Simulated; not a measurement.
# YBi2IO4: input, output and frames of a trajectory

Level of theory: DFT PBE+D3(BJ), scalar-relativistic, plane waves, PAW. Settings: plane waves to 420 eV, k-mesh 2×2×2 (shifted by 0.5, 0.5, 0.5 steps), Fermi–Dirac smearing 0.1 eV. The mesh is coarse. Spin–orbit coupling is left out, which can shift energies with elements as heavy as these. No spin polarisation.

16 atoms, starting at 1.04 times the perfect crystal's volume (space group P4/mmm, the cell as given, not relaxed at this level); Langevin thermostat at 1200 K (friction 0.005 fs⁻¹), fixed cell; 35 steps of 2 fs. The run is short and not equilibrated.

Self-consistency was reached.

Command:
```bash
dft run input.yaml --threads 4 --pin off --max-ram 5120MiB --backend cpu --events-out ev --progress --plain --runs-dir out
```

Input:
```yaml
crystal:
  lattice:
    - [3.9489914083, -3.9489914083, 0.0]
    - [3.9489914083, 3.9489914083, 0.0]
    - [0.0, 0.0, 9.6776986253]
  atoms:
    - { symbol: "Y", position: [0.0, 0.0, 0.0] }
    - { symbol: "Y", position: [0.5, 0.5, 0.0] }
    - { symbol: Bi, position: [0.0, 0.5, 0.7414] }
    - { symbol: Bi, position: [0.5, 0.0, 0.7414] }
    - { symbol: Bi, position: [0.0, 0.5, 0.2586] }
    - { symbol: Bi, position: [0.5, 0.0, 0.2586] }
    - { symbol: I, position: [0.0, 0.0, 0.5] }
    - { symbol: I, position: [0.5, 0.5, 0.5] }
    - { symbol: O, position: [0.25, 0.25, 0.858] }
    - { symbol: O, position: [0.75, 0.75, 0.858] }
    - { symbol: O, position: [0.75, 0.25, 0.858] }
    - { symbol: O, position: [0.25, 0.75, 0.858] }
    - { symbol: O, position: [0.25, 0.25, 0.142] }
    - { symbol: O, position: [0.75, 0.75, 0.142] }
    - { symbol: O, position: [0.75, 0.25, 0.142] }
    - { symbol: O, position: [0.25, 0.75, 0.142] }
basis:
  ecutwfc: 420
kpoints:
  mp_grid: { grid: [2, 2, 2], shift: [0.5, 0.5, 0.5] }
hamiltonian:
  xc: pbe
  dispersion: d3bj
scf:
  occupations: { method: fermi_dirac, width: 0.1034 }
  lower_state_search: "off"
  convergence: { dr2_threshold: 1.0e-07 }
output:
  forces: true
  stress: true
md:
  timestep: 2.0
  n_steps: 35
  ensemble: nvt_langevin
  temperature: 1200.0
  initial_velocities: maxwell_boltzmann
  seed: 15438
  friction: 0.005
```

Output (its end):
```
...
SCF converged after 7 iterations
Free energy (F): -76862.224422 eV
Harris-Foulkes:  -76862.224421 eV  (|F-HF|=2.14e-8)
Internal energy: -76862.224411 eV  (E = F + TS)
E sigma→0 (E₀):  -76862.224416 eV
Entropy (-TS):   -0.000011 eV (-0.001 meV/atom)
Fermi energy:    10.161674 eV
--- Per-component energies (eV) ---
  E_band       = -1232.018982
  E_kinetic    = 3601.810760
  E_local      = -13894.233345  (includes V_loc(G=0)·N_el)
  E_nonlocal   = 2560.031941
  E_hartree    = 5435.534084
  E_xc         = -1806.267845
  E_vxc        = -1995.577803  (∫ρ·V_xc dr)
  E_paw        = -59203.088445  (= ΣΔE_a)
  E_vpaw       = -2375.137604  (= ΣTr[D̂ρ^β])
  E_aug_tail   = 0.017477  (compensation charges beyond the density's cutoff)
  E_ewald      = -13551.639853
  E_disp       = -4.389186  (pairwise vdW)
  E_smearing   = -0.000011  (= −TS)
  E_closure    = 0.000000  (closes the sum)
  Σ components = -76862.224422   (vs F -76862.224422, Δ=0.00e0)
--- Forces (eV/Å), atoms counted from 1 ---
  atom   1  Y      1.87701983     0.13518646     0.84950631
  atom   2  Y      1.19559513     0.27876489    -1.10047323
  atom   3  Bi    -0.79228966    -1.72508581    -0.67762516
  atom   4  Bi    -0.14949102     1.58401863    -3.03702008
  atom   5  Bi    -1.40161612    -0.35626761    -0.70571416
  atom   6  Bi     0.80187965     0.44530270    -0.70253236
  atom   7  I      0.34804380     0.48193410    -0.27702752
  atom   8  I     -0.12493729     0.00634570     0.21586493
  atom   9  O      0.12903467     0.73204297     0.42814232
  atom  10  O      0.46984038     0.61777642     1.14429286
  atom  11  O     -0.33850738    -0.94715049    -0.52045743
  atom  12  O     -0.25744808    -0.30971983     1.17499514
  atom  13  O     -1.97217700    -0.07937173     1.74541466
  atom  14  O      0.27542975     0.92065719    -0.25912823
  atom  15  O     -0.67858460    -1.33312191     0.88991941
  atom  16  O      0.61833732    -0.45138213     0.83182849
  max |Σ_I F_I| component: 1.29e-4 eV/Å
--- Stress (GPa, compression-positive) ---
        0.754931      -0.055699      -0.557942
       -0.055699       1.517148      -0.118527
       -0.557943      -0.118527       1.425574
  P = ⅓ Tr σ = 1.2326 GPa (12.326 kbar)
--- MD trajectory: 35 steps, t = 0.0 → 70.0 fs ---
  final state: T = 523.4 K   F+E_penalty+E_count = -76862.22442151 eV   E_kin = 1.082429 eV
```

Frames along the run (Å, eV/Å; dE is the potential energy from the first frame):

```xyz
16
Lattice="3.949 -3.949 0.000 3.949 3.949 0.000 0.000 0.000 9.678" Properties=species:S:1:pos:R:3:forces:R:3 pbc="T T T" time_fs=0.00 dE_eV=0.0000 T_K=1125
Y     0.000    0.000    0.000    0.000    0.000    0.000
Y     3.949    0.000    0.000    0.000    0.000    0.000
Bi    1.974    1.974    7.175    0.000    0.000    0.368
Bi    1.974   -1.974    7.175    0.000    0.000    0.368
Bi    1.974    1.974    2.503    0.000    0.000   -0.368
Bi    1.974   -1.974    2.503    0.000    0.000   -0.368
I     0.000    0.000    4.839    0.000    0.000    0.000
I     3.949    0.000    4.839    0.000    0.000    0.000
O     1.974    0.000    8.303    0.000    0.000   -0.177
O     5.923    0.000    8.303    0.000    0.000   -0.177
O     3.949   -1.974    8.303    0.000    0.000   -0.177
O     3.949    1.974    8.303    0.000    0.000   -0.177
O     1.974    0.000    1.374    0.000    0.000    0.177
O     5.923    0.000    1.374    0.000    0.000    0.177
O     3.949   -1.974    1.374    0.000    0.000    0.177
O     3.949    1.974    1.374    0.000    0.000    0.177
16
Lattice="3.949 -3.949 0.000 3.949 3.949 0.000 0.000 0.000 9.678" Properties=species:S:1:pos:R:3:forces:R:3 pbc="T T T" time_fs=6.00 dE_eV=0.1532 T_K=881
Y    -0.038    0.022   -0.031    0.276   -0.161    0.461
Y     3.954   -0.005    0.010   -0.396    0.055    0.218
Bi    1.981    1.985    7.165   -0.014   -0.246    0.463
Bi    1.980   -1.991    7.203   -0.177    0.374    0.155
Bi    1.993    1.982    2.498   -0.141   -0.110    0.069
Bi    1.974   -1.966    2.503   -0.063    0.069   -0.378
I    -0.002   -0.014    4.840    0.017    0.034    0.121
I     3.963   -0.013    4.809   -0.078    0.030    0.146
O     1.982    0.020    8.284   -0.311   -0.082   -0.070
O     5.857    0.002    8.295    0.423   -0.022   -0.045
O     3.927   -1.950    8.360   -0.027   -0.366   -0.512
O     3.920    1.977    8.350    0.124    0.232   -0.558
O     1.938    0.004    1.405    0.042   -0.544   -0.134
O     5.837    0.026    1.387    0.654    0.047   -0.039
O     4.007   -2.008    1.412   -0.723    0.104   -0.057
O     3.879    1.922    1.367    0.393    0.586    0.158
16
Lattice="3.949 -3.949 0.000 3.949 3.949 0.000 0.000 0.000 9.678" Properties=species:S:1:pos:R:3:forces:R:3 pbc="T T T" time_fs=10.00 dE_eV=0.3702 T_K=870
Y    -0.062    0.032   -0.054    0.469   -0.219    0.764
Y     3.957   -0.008    0.019   -0.669    0.080    0.324
Bi    1.984    1.994    7.159    0.004   -0.402    0.496
Bi    1.984   -2.000    7.222   -0.292    0.603   -0.033
Bi    2.008    1.989    2.496   -0.326   -0.198    0.359
Bi    1.974   -1.963    2.503   -0.053    0.142   -0.326
I    -0.006   -0.019    4.843    0.035    0.047    0.202
I     3.973   -0.023    4.788   -0.134    0.054    0.242
O     1.981    0.031    8.272   -0.456   -0.097   -0.023
O     5.827    0.003    8.296    0.578   -0.080   -0.004
O     3.905   -1.939    8.390    0.002   -0.525   -0.665
O     3.902    1.976    8.376    0.186    0.335   -0.751
O     1.908    0.004    1.425    0.147   -0.812   -0.293
O     5.789    0.039    1.396    0.980    0.031   -0.125
O     4.032   -2.034    1.437   -1.096    0.213   -0.227
O     3.841    1.896    1.367    0.627    0.829    0.059
16
Lattice="3.949 -3.949 0.000 3.949 3.949 0.000 0.000 0.000 9.678" Properties=species:S:1:pos:R:3:forces:R:3 pbc="T T T" time_fs=16.00 dE_eV=0.6728 T_K=662
Y    -0.103    0.043   -0.084    0.771   -0.321    1.168
Y     3.959   -0.011    0.026   -1.032    0.133    0.442
Bi    1.988    2.006    7.149    0.034   -0.600    0.517
Bi    1.987   -2.012    7.249   -0.498    0.897   -0.371
Bi    2.029    1.997    2.494   -0.666   -0.318    0.622
Bi    1.975   -1.960    2.500   -0.022    0.157   -0.105
I    -0.014   -0.028    4.853    0.061    0.054    0.297
I     3.985   -0.041    4.758   -0.219    0.087    0.363
O     1.962    0.041    8.252   -0.525   -0.071    0.055
O     5.802    0.004    8.317    0.608   -0.178   -0.087
O     3.867   -1.929    8.418    0.119   -0.578   -0.718
O     3.871    1.978    8.399    0.265    0.333   -0.916
O     1.864   -0.018    1.456    0.375   -0.774   -0.522
O     5.733    0.052    1.401    1.250   -0.089   -0.159
O     4.039   -2.078    1.473   -1.278    0.385   -0.451
O     3.809    1.884    1.363    0.759    0.883   -0.133
16
Lattice="3.949 -3.949 0.000 3.949 3.949 0.000 0.000 0.000 9.678" Properties=species:S:1:pos:R:3:forces:R:3 pbc="T T T" time_fs=22.00 dE_eV=0.8670 T_K=638
Y    -0.147    0.052   -0.104    1.082   -0.427    1.465
Y     3.954   -0.015    0.040   -1.191    0.204    0.421
Bi    1.991    2.016    7.140    0.051   -0.670    0.401
Bi    1.990   -2.021    7.275   -0.734    1.094   -0.716
Bi    2.048    2.004    2.492   -0.974   -0.432    0.647
Bi    1.978   -1.958    2.492   -0.034    0.077    0.357
I    -0.026   -0.036    4.856    0.089    0.061    0.339
I     3.993   -0.057    4.734   -0.296    0.121    0.420
O     1.939    0.073    8.214   -0.470   -0.267    0.256
O     5.798   -0.001    8.350    0.398   -0.165   -0.259
O     3.840   -1.924    8.425    0.191   -0.448   -0.564
O     3.844    1.989    8.401    0.432    0.217   -0.922
O     1.836   -0.057    1.478    0.530   -0.301   -0.780
O     5.724    0.073    1.395    1.131   -0.417   -0.213
O     4.011   -2.114    1.512   -0.911    0.570   -0.636
O     3.790    1.885    1.344    0.706    0.782   -0.215
16
Lattice="3.949 -3.949 0.000 3.949 3.949 0.000 0.000 0.000 9.678" Properties=species:S:1:pos:R:3:forces:R:3 pbc="T T T" time_fs=26.00 dE_eV=0.9807 T_K=610
Y    -0.175    0.057   -0.119    1.327   -0.542    1.682
Y     3.949   -0.018    0.050   -1.183    0.254    0.375
Bi    1.990    2.020    7.134    0.101   -0.657    0.267
Bi    1.995   -2.026    7.290   -1.013    1.199   -1.038
Bi    2.060    2.010    2.492   -1.088   -0.503    0.496
Bi    1.979   -1.957    2.484   -0.092   -0.031    0.730
I    -0.034   -0.042    4.859    0.101    0.069    0.332
I     3.997   -0.065    4.719   -0.340    0.135    0.426
O     1.914    0.099    8.190   -0.323   -0.436    0.395
O     5.804   -0.005    8.366    0.073   -0.177   -0.358
O     3.819   -1.931    8.422    0.341   -0.174   -0.349
O     3.835    2.005    8.390    0.508    0.027   -0.888
O     1.822   -0.088    1.483    0.630    0.177   -0.940
O     5.741    0.089    1.383    0.842   -0.692   -0.259
O     3.980   -2.135    1.535   -0.422    0.718   -0.742
O     3.784    1.893    1.316    0.539    0.632   -0.129
16
Lattice="3.949 -3.949 0.000 3.949 3.949 0.000 0.000 0.000 9.678" Properties=species:S:1:pos:R:3:forces:R:3 pbc="T T T" time_fs=32.00 dE_eV=1.2238 T_K=597
Y    -0.209    0.060   -0.138    1.728   -0.664    1.924
Y     3.940   -0.024    0.061   -1.058    0.338    0.343
Bi    1.987    2.021    7.126    0.185   -0.540   -0.025
Bi    2.004   -2.035    7.313   -1.555    1.320   -1.676
Bi    2.076    2.022    2.491   -1.139   -0.599    0.196
Bi    1.976   -1.955    2.471   -0.215   -0.098    1.264
I    -0.047   -0.055    4.861    0.116    0.098    0.271
I     4.000   -0.073    4.694   -0.391    0.143    0.398
O     1.875    0.137    8.154   -0.075   -0.702    0.643
O     5.817   -0.017    8.372   -0.501   -0.185   -0.389
O     3.785   -1.940    8.410    0.713    0.222    0.094
O     3.829    2.036    8.356    0.586   -0.321   -0.762
O     1.813   -0.124    1.473    0.730    0.806   -1.128
O     5.788    0.120    1.367    0.196   -1.141   -0.402
O     3.933   -2.153    1.552    0.399    0.947   -0.851
O     3.774    1.913    1.259    0.281    0.377    0.101
16
Lattice="3.949 -3.949 0.000 3.949 3.949 0.000 0.000 0.000 9.678" Properties=species:S:1:pos:R:3:forces:R:3 pbc="T T T" time_fs=38.00 dE_eV=1.4232 T_K=615
Y    -0.237    0.061   -0.154    2.133   -0.636    1.999
Y     3.925   -0.024    0.077   -1.001    0.331    0.278
Bi    1.984    2.025    7.113    0.176   -0.519   -0.085
Bi    2.009   -2.044    7.335   -1.915    1.458   -2.115
Bi    2.089    2.031    2.488   -1.228   -0.640   -0.006
Bi    1.971   -1.954    2.460   -0.335    0.091    1.324
I    -0.067   -0.074    4.866    0.148    0.148    0.178
I     3.994   -0.080    4.670   -0.421    0.145    0.350
O     1.831    0.158    8.130    0.140   -0.792    0.689
O     5.810   -0.025    8.382   -0.777   -0.135   -0.518
O     3.774   -1.926    8.402    0.866    0.337    0.372
O     3.823    2.066    8.323    0.581   -0.583   -0.688
O     1.825   -0.130    1.432    0.732    0.905   -0.948
O     5.834    0.135    1.342   -0.397   -1.215   -0.241
O     3.897   -2.141    1.555    0.976    1.016   -0.881
O     3.753    1.953    1.208    0.322    0.089    0.291
16
Lattice="3.949 -3.949 0.000 3.949 3.949 0.000 0.000 0.000 9.678" Properties=species:S:1:pos:R:3:forces:R:3 pbc="T T T" time_fs=44.00 dE_eV=1.4590 T_K=630
Y    -0.256    0.050   -0.168    2.369   -0.477    1.867
Y     3.904   -0.027    0.095   -0.913    0.262    0.138
Bi    1.978    2.031    7.104    0.105   -0.717   -0.024
Bi    2.012   -2.053    7.352   -1.945    1.578   -2.277
Bi    2.101    2.038    2.484   -1.183   -0.649   -0.359
Bi    1.970   -1.955    2.457   -0.330    0.415    0.827
I    -0.091   -0.096    4.872    0.199    0.203    0.049
I     3.985   -0.088    4.650   -0.427    0.140    0.271
O     1.801    0.154    8.123    0.341   -0.615    0.556
O     5.789   -0.049    8.372   -0.755    0.050   -0.483
O     3.777   -1.917    8.414    0.722    0.290    0.326
O     3.827    2.098    8.277    0.489   -0.822   -0.635
O     1.856   -0.113    1.365    0.583    0.625   -0.378
O     5.866    0.136    1.314   -0.755   -0.982    0.134
O     3.880   -2.097    1.538    1.184    0.897   -0.690
O     3.745    2.003    1.148    0.318   -0.199    0.680
16
Lattice="3.949 -3.949 0.000 3.949 3.949 0.000 0.000 0.000 9.678" Properties=species:S:1:pos:R:3:forces:R:3 pbc="T T T" time_fs=48.00 dE_eV=1.4311 T_K=639
Y    -0.264    0.040   -0.176    2.404   -0.338    1.703
Y     3.886   -0.027    0.100   -0.755    0.178    0.031
Bi    1.972    2.033    7.099    0.035   -0.890   -0.026
Bi    2.013   -2.057    7.363   -1.756    1.635   -2.333
Bi    2.109    2.041    2.484   -1.177   -0.637   -0.596
Bi    1.967   -1.954    2.455   -0.120    0.624    0.347
I    -0.105   -0.111    4.876    0.240    0.245   -0.042
I     3.980   -0.095    4.638   -0.410    0.140    0.224
O     1.785    0.145    8.125    0.497   -0.480    0.449
O     5.770   -0.072    8.353   -0.557    0.246   -0.307
O     3.795   -1.915    8.424    0.426    0.205    0.176
O     3.842    2.116    8.235    0.326   -0.908   -0.496
O     1.891   -0.086    1.313    0.315    0.301    0.112
O     5.879    0.132    1.307   -0.809   -0.738    0.285
O     3.891   -2.056    1.517    0.968    0.712   -0.429
O     3.746    2.030    1.115    0.373   -0.296    0.903
16
Lattice="3.949 -3.949 0.000 3.949 3.949 0.000 0.000 0.000 9.678" Properties=species:S:1:pos:R:3:forces:R:3 pbc="T T T" time_fs=54.00 dE_eV=1.4820 T_K=666
Y    -0.270    0.029   -0.190    2.248   -0.148    1.408
Y     3.857   -0.032    0.101   -0.269    0.160   -0.187
Bi    1.963    2.039    7.097   -0.123   -1.174   -0.119
Bi    2.009   -2.056    7.376   -1.270    1.693   -2.348
Bi    2.120    2.042    2.483   -1.130   -0.551   -0.971
Bi    1.960   -1.950    2.452    0.244    0.698   -0.334
I    -0.126   -0.135    4.885    0.299    0.321   -0.169
I     3.968   -0.100    4.621   -0.355    0.123    0.168
O     1.774    0.123    8.130    0.640   -0.291    0.327
O     5.725   -0.094    8.318    0.021    0.584    0.054
O     3.837   -1.905    8.441   -0.177   -0.126   -0.176
O     3.860    2.136    8.169    0.029   -0.864   -0.212
O     1.959   -0.037    1.248   -0.426   -0.048    0.855
O     5.886    0.113    1.306   -0.632   -0.292    0.420
O     3.924   -1.986    1.480    0.466    0.239    0.038
O     3.769    2.060    1.073    0.435   -0.324    1.246
16
Lattice="3.949 -3.949 0.000 3.949 3.949 0.000 0.000 0.000 9.678" Properties=species:S:1:pos:R:3:forces:R:3 pbc="T T T" time_fs=60.00 dE_eV=1.7004 T_K=634
Y    -0.269    0.023   -0.198    2.049   -0.013    1.107
Y     3.832   -0.036    0.102    0.514    0.218   -0.654
Bi    1.955    2.046    7.100   -0.347   -1.501   -0.348
Bi    2.004   -2.054    7.385   -0.782    1.737   -2.524
Bi    2.134    2.042    2.479   -1.190   -0.442   -1.058
Bi    1.953   -1.944    2.451    0.550    0.634   -0.713
I    -0.141   -0.163    4.891    0.328    0.394   -0.264
I     3.951   -0.101    4.605   -0.271    0.088    0.142
O     1.784    0.080    8.138    0.598    0.041    0.322
O     5.694   -0.102    8.273    0.453    0.808    0.550
O     3.868   -1.895    8.462   -0.501   -0.528   -0.464
O     3.866    2.148    8.098   -0.204   -0.706    0.263
O     2.035    0.002    1.211   -1.470   -0.131    1.525
O     5.890    0.088    1.322   -0.319    0.144    0.326
O     3.965   -1.909    1.442    0.019   -0.427    0.518
O     3.811    2.088    1.064    0.572   -0.316    1.273
16
Lattice="3.949 -3.949 0.000 3.949 3.949 0.000 0.000 0.000 9.678" Properties=species:S:1:pos:R:3:forces:R:3 pbc="T T T" time_fs=64.00 dE_eV=1.8744 T_K=522
Y    -0.270    0.018   -0.199    1.995    0.042    0.936
Y     3.817   -0.036    0.099    0.987    0.273   -0.995
Bi    1.950    2.048    7.103   -0.523   -1.676   -0.509
Bi    2.001   -2.052    7.387   -0.509    1.744   -2.701
Bi    2.144    2.041    2.476   -1.244   -0.398   -1.024
Bi    1.948   -1.939    2.448    0.676    0.553   -0.839
I    -0.148   -0.178    4.896    0.340    0.426   -0.306
I     3.940   -0.100    4.593   -0.210    0.062    0.144
O     1.807    0.041    8.149    0.445    0.315    0.356
O     5.693   -0.100    8.247    0.542    0.824    0.846
O     3.883   -1.891    8.471   -0.533   -0.794   -0.578
O     3.862    2.142    8.052   -0.250   -0.542    0.631
O     2.067    0.028    1.199   -1.999   -0.119    1.861
O     5.887    0.061    1.339   -0.047    0.471    0.186
O     3.995   -1.861    1.421   -0.277   -0.884    0.788
O     3.849    2.099    1.069    0.608   -0.295    1.204
16
Lattice="3.949 -3.949 0.000 3.949 3.949 0.000 0.000 0.000 9.678" Properties=species:S:1:pos:R:3:forces:R:3 pbc="T T T" time_fs=70.00 dE_eV=1.9714 T_K=523
Y    -0.263    0.008   -0.197    1.877    0.135    0.850
Y     3.798   -0.035    0.092    1.196    0.279   -1.100
Bi    1.945    2.048    7.104   -0.792   -1.725   -0.678
Bi    1.993   -2.046    7.386   -0.149    1.584   -3.037
Bi    2.158    2.037    2.475   -1.402   -0.356   -0.706
Bi    1.942   -1.929    2.444    0.802    0.445   -0.703
I    -0.155   -0.201    4.900    0.348    0.482   -0.277
I     3.924   -0.094    4.580   -0.125    0.006    0.216
O     1.859   -0.019    8.186    0.129    0.732    0.428
O     5.710   -0.091    8.224    0.470    0.618    1.144
O     3.890   -1.902    8.472   -0.339   -0.947   -0.520
O     3.855    2.118    7.994   -0.257   -0.310    1.175
O     2.071    0.056    1.220   -1.972   -0.079    1.745
O     5.889    0.031    1.384    0.275    0.921   -0.259
O     4.041   -1.797    1.413   -0.679   -1.333    0.890
O     3.896    2.120    1.100    0.618   -0.451    0.832
```

Wall time of the runs with 16 atoms in the input: PBE+D3(BJ) single point, 6.5 s; PBE+D3(BJ) dynamics run, 3.4 min. They ran on 4 threads (processor not recorded). Each time covers all that its run computed. The program was a development build.
